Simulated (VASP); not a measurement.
ZrTiN2:

```
Zr Ti N
1.0
     3.15874    0.00000    0.00000
     0.00000    3.15874    0.00000
     0.00000    0.00000    4.45966
Zr Ti N
1 1 2
Direct
  0.00000 0.00000 0.00000
  0.50000 0.50000 0.50000
  0.50000 0.50000 0.00000
  0.00000 0.00000 0.50000
```

The cell comes from a database or a generator and needn't be the stable form of this composition.

```yaml
Program: VASP 6.6.1
Task: single point
Functional: PBE
Potentials_or_basis: VASP PAW PBE potentials, release 64 (Zr_sv, Ti_sv, N)
Cutoff: 520 eV
k_mesh: 8 × 8 × 6
Occupations: fermi-dirac, width 0.05 eV
Spin: no spin polarisation
```

On this cell: pressure -2.2 GPa; largest force under 0.003 eV/Å; band gap on the k mesh none (metal or under the smearing width).

The same run follows on a disturbed copy (atoms moved at random, drawn with an rms of 0.05 Å):

```
Zr Ti N
1.0
     3.15874    0.00000    0.00000
     0.00000    3.15874    0.00000
     0.00000    0.00000    4.45966
Zr Ti N
1 1 2
Direct
  0.99415 0.00377 0.00921
  0.50149 0.49707 0.49908
  0.50685 0.50231 0.99477
  0.01507 0.99389 0.51393
```

Task: What changes?

Result: The energy (extrapolated to zero smearing) moves by +11.6 meV/atom; pressure -2.0 GPa; largest force 0.696 eV/Å; band gap on the k mesh none (metal or under the smearing width).

Forces on the atoms (eV/Å):
```
Zr   0.648 -0.178 -0.181
Ti   0.098  0.053  0.312
N   -0.429 -0.012  0.393
N   -0.317  0.137 -0.525
```

Stress tensor (GPa, compression positive):
```
-2.32 -0.08  0.08
-0.08 -2.26 -0.02
 0.08 -0.02 -1.41
```

Cost: of two timed runs behind this (PBE single point; inputs of 4 atoms), the shorter took 2.2 min of wall time and the longer 6.1 min, on one MPI rank of AMD EPYC 7R43 (Zen 3). Launch command: `mpirun -np 1 vasp_std > vasp.out`. The hosts were shared with other jobs.
